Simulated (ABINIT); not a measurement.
Write the native input for ABINIT 10.8.3 (patched build) that does the following.

```
Task                : equation of state
Functional          : LDA
Potentials or basis : JTH PAW LDA v2.0
Cutoff              : 599 eV
k mesh              : 8 × 8 × 8
Occupations         : fermi-dirac, width 0.05 eV
Spin                : no spin polarisation
Fine-grid cutoff    : 1197.3 eV
```

The system is TiPd.

```
Pd Ti
1.0
     3.18000    0.00000    0.00000
     0.00000    3.18000    0.00000
     0.00000    0.00000    3.18000
Pd Ti
1 1
Cartesian
  0.0000 0.0000 0.0000
  1.5900 1.5900 1.5900
```

These files were run (other wordings do the same):

run.abi

```
# Datasets: one volume each
ndtset 7
getwfk -1
scalecart1 3*0.9795861087
scalecart2 3*0.9864848297
scalecart3 3*0.9932883884
scalecart4 3*1.0000000000
scalecart5 3*1.0066227096
scalecart6 3*1.0131594038
scalecart7 3*1.0196128224

# Pseudopotentials
pp_dirpath "./"
pseudos "Pd.LDA_PW-JTH.xml, Ti.LDA_PW-JTH.xml"

# Structure
acell 6.0093290763 6.0093290763 6.0093290763
rprim
     1.0000000000     0.0000000000     0.0000000000
     0.0000000000     1.0000000000     0.0000000000
     0.0000000000     0.0000000000     1.0000000000
ntypat 2
znucl 46 22
natom 2
typat 1 2
xred
     0.0000000000     0.0000000000     0.0000000000
     0.5000000000     0.5000000000     0.5000000000

# Plane-wave basis
ecut 22.0
pawecutdg 44.0

# k points
kptopt 1
ngkpt 8 8 8
nshiftk 1
shiftk 0.0 0.0 0.0

# Exchange and correlation
ixc 7

# Bands and occupations
nband 19
occopt 3
tsmear 0.05 eV

# SCF cycle
nstep 100
tolvrs 1.0e-9

# Output
iomode 3
prtwf 1
prtden 0
prteig 0
prtebands 0
enunit 1
```

Potentials or basis: JTH PAW LDA v2.0.

The run is started by

```bash
$ abinit run.abi > log 2>&1
```

It gave:

* Equilibrium volume: 14.95 Å³/atom (rough: see the caveat)
* Bulk modulus: 179 GPa (rough)

Caveat: pressures at fixed basis lie under the slope of the energies; the minimum lies near or beyond the end of the volumes run.

Run time: 5.3 min on 1 thread of Arm Neoverse V1 (shared host), peak memory 0.14 GiB.
